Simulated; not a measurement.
# BeSe (F-43m) in the unnamed code: further runs

One crystal, BeSe, is run at these levels: PBE, HSE06, PBE0; tasks: single point.

Program: the unnamed code. These are calculated values, not measurements. Logs are shortened: lines on timing, memory, paths and dates and some standing lists are left out, and cuts for length are marked.

## 1. The crystal as given

Symmetry: F-43m, No. 216, cubic system. Conventional cell: a = 5.070 Å, b = 5.070 Å, c = 5.070 Å, α = 90.00°, β = 90.00°, γ = 90.00°. Se (site symmetry -43m) is surrounded by 4 Be at 2.20 Å. Around Be (site symmetry -43m) lie 4 Se at 2.20 Å.

## 2. Single point, PBE

The input, input.yaml:

```yaml
crystal:
  lattice:
    - [0.0, 2.535, 2.535]
    - [2.535, 0.0, 2.535]
    - [2.535, 2.535, 0.0]
  atoms:
    - { symbol: Se, position: [0.75, 0.75, 0.75] }
    - { symbol: Be, position: [0.0, 0.0, 0.0] }
kpoints:
  mp_grid: { grid: [6, 6, 6] }
scf:
  occupations: { method: fermi_dirac, width: 0.05 }
hamiltonian:
  xc: pbe
  pseudopotentials: { kind: all_electron, datasets: crystal }
output:
  forces: true
  stress: true
  eigenvalues: true
```

Potentials or basis: all-electron PAW datasets made for the crystal.

Command:

```console
dft run input.yaml --threads 1 --pin off --max-ram 3072MiB --backend cpu --events-out ev --progress --plain --runs-dir out
```

Standard output:

```text
Warning: RAYON_NUM_THREADS=1 ignored (pool sized by the plan → 1); use --threads N
hamiltonian.pseudopotentials.datasets: crystal makes datasets for this crystal and solves the spheres of its atoms anew in each pass: cutoff 220.0 eV, the density's 1100.0 eV; for an error of 0.50 meV an atom under PBE, 1.0 meV for the cell; an energy difference from a run of another recipe may be off by several times the error for the cell, under r2SCAN by more, where some 0.1 meV an atom stays at smaller errors; Be in spheres of 1.064 Å, 2 of its electrons in bands; Se in spheres of 1.122 Å, 6 of its electrons in bands, 10 on its site; only band paths and densities of states list, in semicore columns, the levels of the semicore shells that are solved separately: 3d of Se
Engine: dft, x86_64-unknown-linux-gnu
Pseudopotentials: kind: all_electron
Pseudopotential: Se, paw, valence charge 16, recommended cutoff 220 eV (normal), crystal/all_electron/pbe/scalar/gaussian/Se, Koelling and Harmon's equation, gaussian nucleus
Pseudopotential: Be, paw, valence charge 2, recommended cutoff 220 eV (normal), crystal/all_electron/pbe/scalar/gaussian/Be, Koelling and Harmon's equation, gaussian nucleus
Functional definition: PBE
  parameter kappa = 0.804
  parameter beta = 0.06672455060314922
  exchange = pbe_x(kappa = kappa, mu = beta*pi^2/3)
  correlation = pbe_c(beta = beta)
Crystal: 2 atoms, lattice volume = 32.581 Å³
Basis set: ecut = 220 eV, 259 PW (Γ), exchange–correlation on 40×40×40 points (8 copies of the dense FFT grid, shifted against one another)
Bands: 8, of which v1, the nominal top of the filled ones, is band 4 counted from 1 (3 counted from 0)
Symmetry: 24 space group operations
Space group: F-43m (ITA 216), of the structure as read, at distance tolerance 3.2e-5 Å
k-points: 16 of 216 (time reversal used)
Non-local potential: Se, projectors of the file, l = 0: 1, l = 1: 1
Non-local potential: Be, projectors of the file, l = 0: 1, l = 1: 1
PAW form: soft (Blöchl's): semilocal exchange-correlation on the pseudo side does not see the compensation charge
PAW one-centre angular grid: Se, 110 points (default); XC on its mesh's 1835 points in the sphere
PAW one-centre angular grid: Be, 110 points (default); XC on its mesh's 2015 points in the sphere
Initial density: superposition of atomic densities (neutral atoms: chi_scale 0, normalization atom)
Initial wavefunctions: pseudopotential atomic-orbital guess
Functional: x = pbe(κ = 0.804, μ = 0.2195149727645171), c = pbe(β = 0.06672455060314922)
iter 1 solved again at ethr=6.46e-3 eV; its pass at ethr=1.00e-1 eV (dr2=5.17e-1 eV) is discarded
SCF iter   1: F=—  HF=-66529.166285 eV  |F-HF|=—  |Δ(HF+E_count)|=         —  Δρ=3.90e-2  dr2=5.09e-1  ethr=6.46e-3  ⟨swp⟩=3.0  Hψ=901  notcnv=0
preconditioner: auto → none  [insulator: Δε(μ)=2.704 eV  Ē_g=12.461 eV  σ=0.050 eV  W_gap=1.00  n_scr=8 (ndim 8)  ℏωp=18.4 eV  f_vac=0.002  D(μ)=0.00/eV (n_scr^D=0)  ε∞_Penn≈3.2]
SCF iter   2: F=—  HF=-66529.118028 eV  |F-HF|=—  |Δ(HF+E_count)|=   4.83e-2  Δρ=1.70e-2  dr2=8.25e-2  ethr=6.36e-3  ⟨swp⟩=2.0  Hψ=256  notcnv=0
iter 3 solved again at ethr=8.01e-6 eV; its pass at ethr=1.03e-3 eV (dr2=6.40e-4 eV) is discarded
SCF iter   3: F=—  HF=-66529.134659 eV  |F-HF|=—  |Δ(HF+E_count)|=   1.66e-2  Δρ=1.64e-3  dr2=6.49e-4  ethr=8.01e-6  ⟨swp⟩=2.6  Hψ=640  notcnv=0
SCF iter   4: F=—  HF=-66529.135132 eV  |F-HF|=—  |Δ(HF+E_count)|=   4.73e-4  Δρ=5.75e-4  dr2=6.89e-5  ethr=8.01e-6  ⟨swp⟩=2.0  Hψ=192  notcnv=0
SCF iter   5: F=—  HF=-66529.135193 eV  |F-HF|=—  |Δ(HF+E_count)|=   6.09e-5  Δρ=1.53e-4  dr2=8.81e-6  ethr=8.61e-7  ⟨swp⟩=2.2  Hψ=196  notcnv=0
SCF iter   6: F=—  HF=-66529.135193 eV  |F-HF|=—  |Δ(HF+E_count)|=   3.37e-7  Δρ=8.92e-6  dr2=3.23e-8  ethr=1.10e-7  ⟨swp⟩=2.4  Hψ=200  notcnv=0
SCF iter   7: F=-66529.135193 eV  HF=-66529.135193 eV  |F-HF|=4.03e-9  |Δ(HF+E_count)|=   1.40e-9  Δρ=3.92e-6  dr2=5.88e-9  ethr=4.03e-10  ⟨swp⟩=3.1  Hψ=254  notcnv=0
SCF 1 converged in 7 iterations: F = -66529.135189 eV  dr2 = 5.88e-9
  Residual-converged pass: ⟨swp⟩=2.7  Hψ=206  notcnv=0  max |occ|·‖R‖ = 5.1e-6 eV (tolerance 5.3e-6 eV)  dr2=6.02e-9  dr2_onsite=8.42e-9  max |Δocc| = 6.2e-16
SCF converged after 7 iterations
Free energy (F): -66529.135189 eV
Harris-Foulkes:  -66529.135189 eV  (|F-HF|=4.03e-9)
Internal energy: -66529.135189 eV  (E = F + TS)
E sigma→0 (E₀):  -66529.135189 eV
Past the cutoff: the bands carry plane waves up to 1.75 times it, of which those up to 1.5 times it add -0.000153 eV an atom, each by itself; the spheres take 0.000067 eV an atom off the energy for waves past 1.75 times it
By the cutoff:   a pressure is off by up to 0.005 GPa (1.2 times the spheres' own share and the shells' term, over an atom's volume, and 0.004 GPa: a bound that held against runs at twice the plane waves)
Past the cutoffs: a stress includes 0.0007 GPa for waves and charges beyond them, in addition to the slope of what the spheres take
In the spheres:  the bands' charges fall short by 1.4e-6 e at most (sound up to 1e-3), those of shells solved beside the bands by 9.6e-8 e (sound up to 5e-4)
Fermi energy:    9.387483 eV
--- Per-component energies (eV) ---
  E_band       = 21.525647
  E_kinetic    = 115.893084
  E_local      = -2233.850047  (includes V_loc(G=0)·N_el)
  E_nonlocal   = 9.919942
  E_hartree    = 1011.032491
  E_xc         = -99.113219
  E_vxc        = -120.317647  (∫ρ·V_xc dr)
  E_paw        = -69541.887490  (= ΣΔE_a)
  E_vpaw       = -5746.773390  (= ΣTr[D̂ρ^β])
  E_ewald      = -1765.714693
  E_smearing   = -0.000000  (= −TS)
  E_closure    = 5974.584743  (closes the sum)
  Σ components = -66529.135189   (vs F -66529.135189, Δ=0.00e0)
  The terms above E_closure are by the made datasets' own strengths, without shells solved beside the bands.
--- Forces (eV/Å), atoms counted from 1 ---
  atom   1  Se     0.00000000     0.00000000    -0.00000000
  atom   2  Be    -0.00000000     0.00000000     0.00000000
  max |Σ_I F_I| component: 2.06e-16 eV/Å
--- Stress (GPa, compression-positive) ---
        5.390361      -0.000000      -0.000000
       -0.000000       5.390361       0.000000
       -0.000000       0.000000       5.390361
  P = ⅓ Tr σ = 5.3904 GPa (53.904 kbar)
  It holds what live shells' own plane waves past their cutoff add
--- Band table (eV; the first three rows and the last of 16) ---
  k-point 0: bands = ["-5.9687", "8.1205", "8.1205", "8.1205", "12.8162", "13.1328"]
  k-point 1: bands = ["-5.6826", "6.0220", "7.7519", "7.7519", "12.8185", "13.7193"]
  k-point 2: bands = ["-4.9785", "3.3192", "7.2000", "7.2000", "12.6805", "14.1808"]
  k-point 15: bands = ["-3.9845", "3.2289", "4.5028", "4.7670", "12.7322", "14.0987"]
```

It took 3.1 s on 1 thread of Intel Xeon at 2.70GHz, shared host; peak memory 0.38 GiB.

What came out:

| Property | Result |
| --- | --- |
| Free energy | -66529.1352 eV |
| Pressure | 5.4 GPa |
| Band gap on the k mesh | 2.53 eV, indirect (least direct gap 4.70 eV) |

A k mesh can miss the band edges. As with any semilocal functional, this PBE gap is likely too small.

## 3. Single point, HSE06

Changes to input.yaml since step 2:

```diff
@@ -13,3 +13,3 @@
 hamiltonian:
-  xc: pbe
+  xc: hse06
   pseudopotentials: { kind: all_electron, datasets: crystal }
@@ -18,2 +18 @@
   stress: true
-  eigenvalues: true
```

Potentials or basis: all-electron PAW datasets made for the crystal.

Command:

```console
dft run input.yaml --threads 1 --pin off --max-ram 3072MiB --backend cpu --events-out ev --progress --plain --runs-dir out
```

Standard output:

```text
Warning: RAYON_NUM_THREADS=1 ignored (pool sized by the plan → 1); use --threads N
hamiltonian.pseudopotentials.datasets: crystal makes datasets for this crystal and solves the spheres of its atoms anew in each pass: cutoff 380.0 eV, the density's 1520.0 eV;, for an error of 0.50 meV an atom under PBE, 1.0 meV for the cell; an energy difference from a run of another recipe may be off by several times the error for the cell, under r2SCAN by more, where some 0.1 meV an atom stays at smaller errors; Be in spheres of 0.815 Å, 4 of its electrons in bands; Se in spheres of 1.376 Å, 6 of its electrons in bands
[... 2 set-up lines as earlier in the session ...]
Pseudopotential: Se, paw, valence charge 6, recommended cutoff 380 eV (normal), crystal/all_electron/pbe/scalar/gaussian/Se, Koelling and Harmon's equation, gaussian nucleus
Pseudopotential: Be, paw, valence charge 4, recommended cutoff 380 eV (normal), crystal/all_electron/pbe/scalar/gaussian/Be, Koelling and Harmon's equation, gaussian nucleus
Functional definition: HSE06
  parameter a = 0.25
  parameter omega = 0.11/bohr
  exchange = pbe_x - a*pbe_x_sr(omega) + a*exact_x_sr(omega)
  correlation = pbe_c
Crystal: 2 atoms, lattice volume = 32.581 Å³
Basis set: ecut = 380 eV, 537 PW (Γ), exchange–correlation on 48×48×48 points (8 copies of the dense FFT grid, shifted against one another)
Bands: 9, of which v1, the nominal top of the filled ones, is band 5 counted from 1 (4 counted from 0)
[... 2 set-up lines as earlier in the session ...]
k-points: 16 of 216 (time reversal used)
[... 1 set-up line as earlier in the session ...]
Non-local potential: Be, projectors of the file, l = 0: 3, l = 1: 1
[... 1 set-up line as earlier in the session ...]
PAW one-centre angular grid: Se, 110 points (default); XC on its mesh's 1903 points in the sphere
PAW one-centre angular grid: Be, 110 points (default); XC on its mesh's 1925 points in the sphere
[... 2 set-up lines as earlier in the session ...]
Functional: x = pbe(κ = 0.804, μ = 0.2195149727645171) + 0.25 (exact − pbe) at short range (hse, ω = 0.20786987370883472 Å⁻¹), c = pbe(β = 0.06672455060314922); HSE06 as pw.x's `hse` composes it (authors' and Libxc's form: `xc: wpbeh`)
iter 1 solved again at ethr=4.64e-3 eV; its pass at ethr=1.00e-1 eV (dr2=4.64e-1 eV) is discarded
SCF iter   1: F=—  HF=-66529.230212 eV  |F-HF|=—  |Δ(HF+E_count)|=         —  Δρ=3.82e-2  dr2=4.97e-1  ethr=4.64e-3  ⟨swp⟩=3.0  Hψ=981  notcnv=0
preconditioner: auto → none  [insulator: Δε(μ)=2.660 eV  Ē_g=12.380 eV  σ=0.050 eV  W_gap=1.00  n_scr=8 (ndim 8)  ℏωp=18.4 eV  f_vac=0.000  D(μ)=0.00/eV (n_scr^D=0)]
SCF iter   2: F=—  HF=-66529.130998 eV  |F-HF|=—  |Δ(HF+E_count)|=   9.92e-2  Δρ=1.62e-2  dr2=7.82e-2  ethr=4.64e-3  ⟨swp⟩=2.3  Hψ=293  notcnv=0
iter 3 solved again at ethr=3.81e-6 eV; its pass at ethr=7.82e-4 eV (dr2=3.81e-4 eV) is discarded
SCF iter   3: F=—  HF=-66529.133846 eV  |F-HF|=—  |Δ(HF+E_count)|=   2.85e-3  Δρ=1.40e-3  dr2=3.86e-4  ethr=3.81e-6  ⟨swp⟩=3.0  Hψ=777  notcnv=0
SCF iter   4: F=—  HF=-66529.993973 eV  |F-HF|=—  |Δ(HF+E_count)|=         —  Δρ=4.28e-3  dr2=4.03e-3  ethr=3.81e-6  ⟨swp⟩=4.6  Hψ=716  notcnv=0  defer=2
SCF iter   5: F=—  HF=-66529.992878 eV  |F-HF|=—  |Δ(HF+E_count)|=   1.09e-3  Δρ=1.32e-3  dr2=3.48e-4  ethr=3.81e-6  ⟨swp⟩=3.8  Hψ=425  notcnv=0
SCF iter   6: F=—  HF=-66529.992488 eV  |F-HF|=—  |Δ(HF+E_count)|=   3.90e-4  Δρ=1.74e-4  dr2=8.83e-6  ethr=3.48e-6  ⟨swp⟩=3.0  Hψ=446  notcnv=0
SCF iter   7: F=—  HF=-66529.992705 eV  |F-HF|=—  |Δ(HF+E_count)|=   2.17e-4  Δρ=9.72e-5  dr2=2.58e-6  ethr=8.83e-8  ⟨swp⟩=3.0  Hψ=456  notcnv=0
SCF iter   8: F=—  HF=-66529.992709 eV  |F-HF|=—  |Δ(HF+E_count)|=   3.46e-6  Δρ=2.23e-5  dr2=1.20e-7  ethr=2.58e-8  ⟨swp⟩=3.0  Hψ=314  notcnv=0
SCF iter   9: F=—  HF=-66529.992696 eV  |F-HF|=—  |Δ(HF+E_count)|=   1.29e-5  Δρ=9.68e-6  dr2=4.45e-8  ethr=1.20e-9  ⟨swp⟩=3.0  Hψ=282  notcnv=0
SCF iter  10: F=-66529.992697 eV  HF=-66529.992697 eV  |F-HF|=1.95e-9  |Δ(HF+E_count)|=   1.51e-6  Δρ=2.62e-6  dr2=2.19e-9  ethr=4.45e-10  ⟨swp⟩=3.0  Hψ=291  notcnv=0
SCF 1 converged in 10 iterations: F = -66529.992693 eV  dr2 = 2.19e-9
  Residual-converged pass: ⟨swp⟩=3.0  Hψ=301  notcnv=0  max |occ|·‖R‖ = 3.8e-6 eV (tolerance 5.3e-6 eV)  dr2=3.49e-9  dr2_onsite=9.21e-9  max |Δocc| = 7.0e-19
hybrid outer 1: dexx = +3.821e-11 eV
hybrid SCF converged: 1 outer / 10 inner (+0 warm-up), last move |dexx| = 3.82e-11 eV
Stability not checked: this state was not tested for a lower state beside it, because the functional holds exact exchange (a hybrid, or Hartree-Fock), whose exchange loop this test does not read (fock_operator; see scf.lower_state_search)
Free energy (F): -66529.992693 eV
Harris-Foulkes:  -66529.992693 eV  (|F-HF|=1.95e-9)
Internal energy: -66529.992693 eV  (E = F + TS)
E sigma→0 (E₀):  -66529.992693 eV
Past the cutoff: the bands carry plane waves up to 1.75 times it, of which those up to 1.5 times it add -0.000111 eV an atom, each by itself; the spheres take 0.000334 eV an atom off the energy for waves past 1.75 times it
Past the cutoffs: a stress includes 0.0029 GPa for waves and charges beyond them, in addition to the slope of what the spheres take
In the spheres:  the bands' charges fall short by 3.8e-5 e at most (sound up to 1e-3)
Fermi energy:    9.225015 eV
--- Per-component energies (eV) ---
  E_band       = -181.000089
  E_kinetic    = 113.237708
  E_local      = -178.289016  (includes V_loc(G=0)·N_el)
  E_nonlocal   = -171.468249
  E_hartree    = 80.359765
  E_xc         = -69.321810
  E_vxc        = -85.047850  (∫ρ·V_xc dr)
  E_exx        = -27.836082  (= α·E_x^exact, valence–valence)
  E_paw        = -66785.754081  (= ΣΔE_a)
  E_vpaw       = -866.788188  (= ΣTr[D̂ρ^β])
  E_ewald      = -393.229260
  E_smearing   = -0.000000  (= −TS)
  E_closure    = 902.308331  (closes the sum)
  Σ components = -66529.992693   (vs F -66529.992693, Δ=0.00e0)
  The terms above E_closure are by the made datasets' own strengths, without shells solved beside the bands.
--- Forces (eV/Å), atoms counted from 1 ---
  atom   1  Se     0.00000000     0.00000000     0.00000000
  atom   2  Be    -0.00000000     0.00000000    -0.00000000
  max |Σ_I F_I| component: 2.17e-16 eV/Å
--- Stress (GPa, compression-positive) ---
        3.988111      -0.000000      -0.000000
       -0.000000       3.988111       0.000000
       -0.000000       0.000000       3.988111
  P = ⅓ Tr σ = 3.9881 GPa (39.881 kbar)
--- Band table (eV; the first three rows and the last of 16) ---
  k-point 0: bands = ["-97.0176", "-7.8646", "7.5428", "7.5428", "7.5428", "13.3516", "13.6131"]
  k-point 1: bands = ["-97.0176", "-7.5449", "5.3027", "7.1526", "7.1526", "13.2918", "14.2361"]
  k-point 2: bands = ["-97.0176", "-6.7535", "2.3029", "6.5527", "6.5527", "13.1294", "14.6996"]
  k-point 15: bands = ["-97.0177", "-5.6244", "2.1521", "3.6078", "3.9290", "13.0921", "14.5388"]
```

Run time: 70 s. Hardware: 1 thread of Intel Xeon at 2.70GHz, shared host; peak memory 0.66 GiB.

What came out:

| Property | Result |
| --- | --- |
| Free energy | -66529.9927 eV |
| Pressure | 4.0 GPa |
| Band gap on the k mesh | 3.36 eV, indirect (least direct gap 5.81 eV) |

A k mesh can miss the band edges.

## 4. Single point, PBE0

Changes to input.yaml since step 3:

```diff
@@ -13,3 +13,3 @@
 hamiltonian:
-  xc: hse06
+  xc: pbe0
   pseudopotentials: { kind: all_electron, datasets: crystal }
```

Command:

```console
dft run input.yaml --threads 1 --pin off --max-ram 3072MiB --backend cpu --events-out ev --progress --plain --runs-dir out
```

Wall time 97 s (1 thread of Intel Xeon at 2.70GHz, shared host); peak memory 0.65 GiB.

The run converged. Its results:

- Free energy: -66529.9768 eV
- Pressure: 4.0 GPa
- Band gap on the k mesh: 4.05 eV, indirect (least direct gap 6.49 eV)

Levels at points of the mesh, in eV from the valence-band top:
```tsv
k point	band 2	band 3	band 4	band 5	band 6	band 7
(0.00, 0.00, 0.00)	-15.49	0.00	0.00	0.00	6.49	6.78
(0.00, 0.00, -0.50)	-13.85	-6.66	-1.25	-1.25	6.21	7.78
(0.00, -0.50, -0.50)	-13.28	-5.92	-3.09	-3.09	4.05	5.79
```

A k mesh can miss the band edges.

## 5. The runs side by side

```tsv
level	cutoff (eV)	gap on the mesh (eV)	pressure (GPa)
PBE	220	2.53	5.4
HSE06	380	3.36	4.0
PBE0	380	4.05	4.0
```

Alike in all rows: task single point; potentials or basis all-electron PAW datasets made for the crystal; no spin polarisation; cell as given; k mesh 6 × 6 × 6; smearing fermi-dirac 0.05 eV.

On the cell as given the gap runs from 2.53 eV (PBE) to 4.05 eV (PBE0). The pressure there spans 4.0 GPa (HSE06) to 5.4 GPa (PBE); a positive pressure means that this level wants a larger cell, a negative one a smaller.

Compare energies only between runs with the same functional and basis.
